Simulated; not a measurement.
# BaMoO3 (Pm-3m): charge-density difference against the sublattices in Python

A script is to give a charge-density difference against the sublattices; the system is BaMoO3 (Pm-3m).

Computed with an electronic-structure code through its Python package. Level of theory: DFT LDA, plane waves, PAW.

## (1) The structure

Symmetry: Pm-3m, No. 221, cubic system. Conventional cell: a = 4.048 Å, b = 4.048 Å, c = 4.048 Å, α = 90.00°, β = 90.00°, γ = 90.00°. Ba (site symmetry m-3m) is surrounded by 12 O at 2.86 Å. Around Mo (site symmetry m-3m) lie 6 O at 2.02 Å. O (site symmetry 4/mmm) has 2 Mo at 2.02 Å and 4 Ba at 2.86 Å as nearest neighbours.

The script holds or builds the structure itself.

## (2) Script

File drho_bamoo3.py:

```python
"""Charge transfer in BaMoO3 from a density difference."""

import warnings

import dft as az
import numpy as np

FUNCTIONAL = "lda"
FILLING = "Methfessel-Paxton"
SIGMA = 0.05
CUTOFF_EV = 460
MESH = (6, 6, 6)

vectors0 = np.array([
    [4.048399, 0.0, 0.0],
    [0.0, 4.048399, 0.0],
    [0.0, 0.0, 4.048399],
])
sites = [
    ("Ba", [0.5, 0.5, 0.5]),
    ("Mo", [0.0, 0.0, 0.0]),
    ("O", [0.0, 0.5, 0.0]),
    ("O", [0.0, 0.0, 0.5]),
    ("O", [0.5, 0.0, 0.0]),
]


def on_lattice(cell):
    crystal = az.Crystal(lattice=az.Lattice.of(cell))
    for symbol, position in sites:
        crystal = crystal.atom(symbol, position)
    return crystal


def main() -> None:
    warnings.simplefilter("ignore", az.DeckWarning)

    # same cell, cutoff and mesh for the crystal and its parts
    def solve(crystal):
        return (
            crystal.calculation()
            .functional(FUNCTIONAL)
            .occupations(FILLING, width=SIGMA)
            .basis(CUTOFF_EV, grid_basis="typed")
            .kpoints(*MESH)
            .density()
            .run(threads=1)
        )


    whole = solve(on_lattice(vectors0))
    difference = whole.density().channels[0].density_e_per_ang3.copy()
    binding = whole.report["free_energy_ev"]
    for element in ["Ba", "Mo", "O"]:
        part = az.Crystal(lattice=az.Lattice.of(vectors0))
        for symbol, position in sites:
            if symbol == element:
                part = part.atom(symbol, position)
        alone = solve(part)
        difference -= alone.density().channels[0].density_e_per_ang3
        binding -= alone.report["free_energy_ev"]
        print(f"{element} sublattice: {alone.report['n_electrons']:g} electrons, {alone.report['n_iterations']} iterations")

    voxel = abs(np.linalg.det(vectors0)) / difference.size
    print(f"energy of the crystal less its unpolarised sublattices: {binding / len(sites):.4f} eV/atom")
    print(f"net charge of the difference {difference.sum() * voxel:.5f} e, charge moved {0.5 * np.abs(difference).sum() * voxel:.3f} e")
    print(f"extremes {difference.min():.4f} and {difference.max():.4f} e/A^3")
    for (symbol, position) in sites:
        index = tuple(int(round(p * n)) % n for p, n in zip(position, difference.shape))
        print(f"  change of the pseudo-density at the grid point nearest {symbol}: {difference[index]:+.4f} e/A^3")
    profile = difference.mean(axis=(0, 1))
    print("planar mean along the third vector:", np.round(profile[:: max(len(profile) // 12, 1)], 4))


if __name__ == "__main__":
    main()
```

## (3) The input behind the calls

The engine receives this input (first run):

```yaml
crystal:
  lattice:
    - [4.048399, 0.0, 0.0]
    - [0.0, 4.048399, 0.0]
    - [0.0, 0.0, 4.048399]
  atoms:
    - { symbol: Ba, position: [0.5, 0.5, 0.5] }
    - { symbol: Mo, position: [0.0, 0.0, 0.0] }
    - { symbol: O, position: [0.0, 0.5, 0.0] }
    - { symbol: O, position: [0.0, 0.0, 0.5] }
    - { symbol: O, position: [0.5, 0.0, 0.0] }
basis:
  ecutwfc: 460.0
  fft_grid_basis: typed
kpoints:
  mp_grid:
    grid: [6, 6, 6]
hamiltonian:
  xc: lda
scf:
  occupations:
    method: methfessel_paxton
    width: 0.05
output:
  write_density: true
```

## (4) The run

Run with:

```console
$ python drho_bamoo3.py
```

The log of the run:

```text
Ba sublattice: 10 electrons, 5 iterations
Mo sublattice: 14 electrons, 5 iterations
O sublattice: 18 electrons, 7 iterations
energy of the crystal less its unpolarised sublattices: -6.9209 eV/atom
net charge of the difference 0.00000 e, charge moved 1.230 e
extremes -0.4430 and 0.3314 e/A^3
  change of the pseudo-density at the grid point nearest Ba: -0.0136 e/A^3
  change of the pseudo-density at the grid point nearest Mo: -0.1344 e/A^3
  change of the pseudo-density at the grid point nearest O: -0.0108 e/A^3
  change of the pseudo-density at the grid point nearest O: -0.0108 e/A^3
  change of the pseudo-density at the grid point nearest O: -0.0108 e/A^3
planar mean along the third vector: [ 0.007   0.0182  0.0037 -0.0151 -0.0132 -0.0037  0.0041  0.0024  0.0024
  0.0041 -0.0037 -0.0132 -0.0151  0.0037  0.0182]
```

Run time: 5.3 s. Hardware: 1 thread of Arm Neoverse V1, shared host; peak memory 0.41 GiB.

## (5) What changed from run to run

The engine's inputs for the other runs:

Run 2, against run 1:

```diff
@@ -8,4 +7,0 @@
-    - { symbol: Mo, position: [0.0, 0.0, 0.0] }
-    - { symbol: O, position: [0.0, 0.5, 0.0] }
-    - { symbol: O, position: [0.0, 0.0, 0.5] }
-    - { symbol: O, position: [0.5, 0.0, 0.0] }
```

Run 3, against run 1:

```diff
@@ -7 +6,0 @@
-    - { symbol: Ba, position: [0.5, 0.5, 0.5] }
@@ -9,3 +7,0 @@
-    - { symbol: O, position: [0.0, 0.5, 0.0] }
-    - { symbol: O, position: [0.0, 0.0, 0.5] }
-    - { symbol: O, position: [0.5, 0.0, 0.0] }
```

Run 4, against run 1:

```diff
@@ -7,2 +6,0 @@
-    - { symbol: Ba, position: [0.5, 0.5, 0.5] }
-    - { symbol: Mo, position: [0.0, 0.0, 0.0] }
```

## (6) What the script built

Run 4 starts from these 3 atoms:

```xyz
3
Lattice="4.048 0.000 0.000 0.000 4.048 0.000 0.000 0.000 4.048" Properties=species:S:1:pos:R:3 pbc="T T T"
O     0.000    2.024    0.000
O     0.000    0.000    2.024
O     2.024    0.000    0.000
```

## (7) The runs side by side

The 4 runs, in the order started:

```tsv
run	system	energy (eV/atom)	volume (Å³/atom)	SCF cycles	CPU time (s)
1	BaMoO3 (5 atoms)	-2458.6873	13.27	6	1.9
2	Ba (1 atom)	-5779.1997	66.35	5	0.71
3	Mo (1 atom)	-4834.2424	66.35	5	0.72
4	O (3 atoms)	-548.4633	22.12	7	0.89
```

Energies are free energies F = E - TS of the smeared occupations. Totals carry meaning only in balanced differences at one level of theory.

## (8) Results

```
                    quantity            value
                charge moved          1.230 e
crystal less its sublattices  -6.9209 eV/atom
               runs compared                4
```

In words: All 4 runs converged (5 to 7 cycles). What to keep in mind:
- Spin is left out of this run.
- The mesh is modest for a metal, so energies are good to some meV an atom at best, and derived values to several per cent.
- Grid values close to the nuclei reflect the PAW or pseudopotential construction, not the all-electron fields.
- This cell is a computed structure, which may not be the phase found in nature.
- The fields are smooth valence densities, so values at the nuclei aren't all-electron ones; the sublattices are artificial, unpolarised references.
